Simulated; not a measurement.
## Debugging a calculation of ScAl

Intended: ScAl, PBEsol, plane waves and PAW. The input:

```yaml
crystal:
  lattice:
    - [3.37034897, 0.0, 0.0]
    - [0.0, 3.37034897, 0.0]
    - [0.0, 0.0, 3.37034897]
  atoms:
    - { symbol: Sc, position: [0.5, 0.5, 0.5], spin: 2.0 }
    - { symbol: Al, position: [0.0, 0.0, 0.0] }
basis:
  ecutwfc: 420
kpoints:
  mp_grid: { grid: [12, 12, 12] }
hamiltonian:
  xc: pbesol
scf:
  occupations: { method: gaussian, width: 0.1 }
output:
  forces: true
  stress: true
  eigenvalues: true
  populations: true
magnetization:
  spin_polarized: false
```

Command:

```bash
dft run input.yaml --threads 1 --pin off --max-ram 2560MiB --backend cpu --events-out ev --progress --plain --runs-dir out
```

The program printed:

```text
Error: inconsistent input (magnetization.spin_polarized): false but per-atom `spin:`, `per_species`, `initial_magnetization`, `magnetic_field`, or `spin_locking` is set
```

Task: Why did this happen?

Result: The fault is starting moments without spin polarisation. Moments need two spin channels. The cure is the moments removed, as this run is meant to be without spin (a magnetic crystal would need spin polarisation switched on instead).

Fix:

```diff
 crystal:
   atoms:
-    - { symbol: Sc, position: [0.5, 0.5, 0.5], spin: 2.0 }
+    - { symbol: Sc, position: [0.5, 0.5, 0.5] }
-magnetization:
-  spin_polarized: false
```

With the mended input the run converges and gives a pressure of -1.80 GPa, no gap.

The mended run took 4.8 s on 1 thread of Intel(R) Xeon(R) Processor @ 2.70GHz, with other jobs on the host, peak memory 0.35 GiB.